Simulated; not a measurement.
NaCrO2 (R-3m): U from its effects

The source of the geometry is a structure from the Materials Project; atoms and cell stay fixed.

Functional, mesh and filling: PBE, 11×11×11 k mesh, Fermi–Dirac smearing of 0.05 eV. PAW means the program on its default frozen-core files. Site moments are integrated in spheres about the atoms.

The run was typed so:

```yaml
crystal:
  lattice:
    - [1.4954021916, 0.8633708578, 5.2541103959]
    - [-1.4954021916, 0.8633708578, 5.2541103959]
    - [0.0, -1.7267417157, 5.2541103959]
  atoms:
    - { symbol: Na, position: [0.5, 0.5, 0.5] }
    - { symbol: Cr, position: [0.0, 0.0, 0.0], spin: 3.0 }
    - { symbol: O, position: [0.26719628, 0.26719628, 0.26719628] }
    - { symbol: O, position: [0.73280372, 0.73280372, 0.73280372] }
magnetization:
  spin_polarized: true
kpoints:
  mp_grid: { grid: [11, 11, 11] }
scf:
  occupations: { method: fermi_dirac, width: 0.05 }
hamiltonian:
  xc: pbe
  pseudopotentials: { kind: paw }
output:
  forces: true
  stress: true
  eigenvalues: true
  hubbard: { sites: [{ species: Cr, l: d }] }
  populations: true
```

Command: `dft run input.yaml --threads 2 --pin off --max-ram 6144MiB --backend cpu --events-out ev --progress --plain --runs-dir out`

Dudarev's effective U acts on Cr d (Löwdin-orthogonalised free-atom orbitals, fully localised double counting); a gap of 0 means a metal on this mesh, and without U the shell is counted on the orbitals of the PAW file, which can offset it. Some of the runs:

```
U (eV)  largest site moment (μB)  gap (eV)  Cr d electrons  pressure (GPa)
   1.5                      2.46      2.26            4.41             5.4
     3                      2.49      2.76            4.37             6.5
```

Another run of the series gave largest site moment (μB) = 2.57, gap (eV) = 3.58, Cr d electrons = 4.25, pressure (GPa) = 9.7. Which U did it use?
A. 7
B. 4.5
C. 0

A. U (eV) = 7.

The whole series:

```tsv
U (eV)	largest site moment (μB)	gap (eV)	Cr d electrons	pressure (GPa)
0	2.43	1.35	4.46	4.3
1.5	2.46	2.26	4.41	5.4
3	2.49	2.76	4.37	6.5
4.5	2.52	3.15	4.32	7.6
7	2.57	3.58	4.25	9.7
```

These are results for the start and cell typed. The real compound can order otherwise, in a larger cell, or not at all, since semilocal functionals at zero temperature often overstate magnetism.

Time and hardware: 5 timed runs behind this (inputs of 4 atoms) needed 10 to 38 s of wall time each (median 21 s), on 2 threads of Arm Neoverse V1. The hosts were shared with other jobs. The program was a development build.
